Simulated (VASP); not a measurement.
Crystal: InAg3.

```xyz
4
Lattice="4.1870 0.0000 0.0000 0.0000 4.1870 0.0000 0.0000 0.0000 4.1870" Properties=species:S:1:pos:R:3 pbc="T T T"
In    0.0000    0.0000    0.0000
Ag    0.0000    2.0935    2.0935
Ag    2.0935    2.0935    0.0000
Ag    2.0935    0.0000    2.0935
```

The cell comes from a database or a generator and needn't be the stable form of this composition.

* Program: VASP 6.6.1
* Task: relaxation of cell and atoms
* Functional: PBE
* Potentials or basis: VASP PAW PBE potentials, release 64 (In_d, Ag)
* Cutoff: 600 eV
* k mesh: 12 × 12 × 12
* Occupations: gaussian, width 0.1 eV
* Spin: no spin polarisation

At the start: pressure 2.9 GPa; volume 18.35 Å³/atom.

Q: Where does the relaxation end?

A: Over 3 steps the energy falls by 5.5 meV/atom and the volume is 18.97 Å³/atom (+3.4 %); space group Pm-3m (No. 221, to 0.05 Å).

The path:
| step | energy change (eV) | largest force (eV/Å) | pressure (GPa) | volume (Å³) |
| --- | --- | --- | --- | --- |
| 1 | 0.0000 | 0.0000 | 2.88 | 73.40 |
| 2 | -0.0183 | 0.0000 | -1.36 | 76.97 |
| 3 | -0.0219 | 0.0000 | 0.00 | 75.89 |

Final structure:
```
In Ag
1.0
     4.23379    0.00000    0.00000
     0.00000    4.23379    0.00000
     0.00000    0.00000    4.23379
In Ag
1 3
Direct
  0.00000 0.00000 0.00000
  0.00000 0.50000 0.50000
  0.50000 0.50000 0.00000
  0.50000 0.00000 0.50000
```

Cost: the PBE cell relaxation behind this (4 atoms in its input) needed 2.9 min (wall time) on one MPI rank of Intel Xeon 6975P-C (Granite Rapids). The command was `mpirun -np 1 vasp_std > vasp.out`. The host was shared with other jobs, which can slow a run.
